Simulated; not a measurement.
Clean, relaxed (110) surface of Si2W, space group I4/mmm (No. 139) (top face towards +c; atoms held fixed, by place in the list: 1, 2, 3, 4, 5, 6):

```yaml
crystal:
  lattice:
    - [4.52902, 0.00000, 0.00000]
    - [-2.26451, 3.90787, 0.00000]
    - [0.00000, 0.00000, 23.79353]
  atoms:
    - { symbol: Si, position: [0.16550, 0.33100, 0.35724] }
    - { symbol: Si, position: [0.83450, 0.66900, 0.35724] }
    - { symbol: W, position: [0.50000, 0.00000, 0.35724] }
    - { symbol: Si, position: [0.66550, 0.33100, 0.45241] }
    - { symbol: Si, position: [0.33450, 0.66900, 0.45241] }
    - { symbol: W, position: [0.00000, 0.00000, 0.45241] }
    - { symbol: Si, position: [0.16601, 0.33203, 0.54825] }
    - { symbol: Si, position: [0.83399, 0.66797, 0.54825] }
    - { symbol: W, position: [0.50000, 0.00000, 0.54623] }
    - { symbol: Si, position: [0.66143, 0.32287, 0.64448] }
    - { symbol: Si, position: [0.33857, 0.67713, 0.64448] }
    - { symbol: W, position: [0.00000, 0.00000, 0.63744] }
```

These are results of DFT PBEsol, scalar-relativistic, plane waves, PAW, not measurements. Plane waves to 420 eV, a k mesh through Γ of 7×7×1 on the computed 12-atom cell and Gaussian smearing (0.10 eV); no spin polarisation. A dipole correction removes the field between periodic images along c.

Cl (atom) is adsorbed on the top face, one adsorbate per 17.7 Å², and relaxed from 3 starting sites (fractions of a and b). E_ads counts from the clean slab and the free adsorbate (spin-polarised where it has unpaired electrons); negative means bound. Heights count from the highest slab atom after relaxation. Δφ is the top face's. Δp counts per cell along +c. Bonded neighbours lie within 1.25 times the sum of covalent radii (1.35 for H) and, on that scale, within 12 % of the closest. With the adsorbate the cell is lengthened along c to keep the vacuum.

```json
{"start": "top (Si) at (0.34, 0.68)", "ends at": "(0.14, 0.29), 1 bonded neighbour (W)", "E_ads (eV)": "-3.62", "height (Å)": "1.90", "shortest contact": "Cl–Si 2.42 Å", "Δφ (eV)": "+1.11", "Δp (e·Å)": "-0.123"}
{"start": "hollow (Si-W-Si) at (0.67, 0.00)", "ends at": "(0.00, 0.00), 1 bonded neighbour (W)", "E_ads (eV)": "-3.72", "height (Å)": "2.34", "shortest contact": "Cl–W 2.34 Å", "Δφ (eV)": "+1.51", "Δp (e·Å)": "-0.150"}
{"start": "bridge (Si-W) at (0.67, 0.84)", "ends at": "(0.72, 0.85), 1 bonded neighbour (W)", "E_ads (eV)": "-3.57", "height (Å)": "1.99", "shortest contact": "Cl–W 2.50 Å", "Δφ (eV)": "+1.14", "Δp (e·Å)": "-0.124"}
```

Among the sites tried, the lowest end comes from the hollow (Si-W-Si) at (0.67, 0.00) start; other sites may lie lower.

Each end is the local minimum or symmetric point that its start leads to. The slab is only 6.8 Å thick, so the energies aren't converged with thickness.

For at least one of the starts the bottom face's work function also shifts by over 0.1 eV: the slab is too thin to screen the adsorbate, so the work functions aren't converged with thickness.

Spin polarisation was left out, and a magnetic state may lie lower.

Wall time of the runs, where recorded: PBEsol cell relaxation (3 atoms), 1.7 min; PBEsol relaxation (4 runs, 12 to 13 atoms), 2.4 to 5.7 min each; PBEsol single point, 7.1 min. They ran on one thread of various Intel Xeon processors (where recorded). This isn't a like-for-like benchmark. Some hosts were shared with other jobs. The program was a development build.
